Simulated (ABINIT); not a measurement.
Crystal: AlAs.

```
CELL_PARAMETERS angstrom
0.00000 2.83040 2.83040
2.83040 0.00000 2.83040
2.83040 2.83040 0.00000
ATOMIC_POSITIONS crystal
As 0.75000 0.75000 0.75000
Al 0.00000 0.00000 0.00000
```

Base run:

```yaml
Program: ABINIT 10.8.3 (patched build)
Functional: PBE
Potentials_or_basis: JTH PAW PBE v2.0
Cutoff: 354 eV
k_mesh: 6 × 6 × 6
Occupations: fermi-dirac, width 0.05 eV
Spin: no spin polarisation
```

Its results: band gap on the k mesh 1.44 eV, indirect (least direct gap 2.04 eV); pressure 2.6 GPa.

The run is repeated on the same cell with these changes: spin from no spin polarisation to spin-orbit coupling, no magnetisation. What comes out?

Band gap on the k mesh 1.34 eV, indirect (least direct gap 1.94 eV); pressure 2.6 GPa.

Spin-orbit coupling splits the band edges, which narrows the gap.

A k mesh can miss the band edges.

Wall times with 2 atoms in the input: PBE single point, 6.8 s; PBE single point with spin-orbit coupling, 34 s. They ran on one thread of Arm Neoverse V1. The times give a sense of scale, and aren't a controlled comparison. The hosts were shared with other jobs.
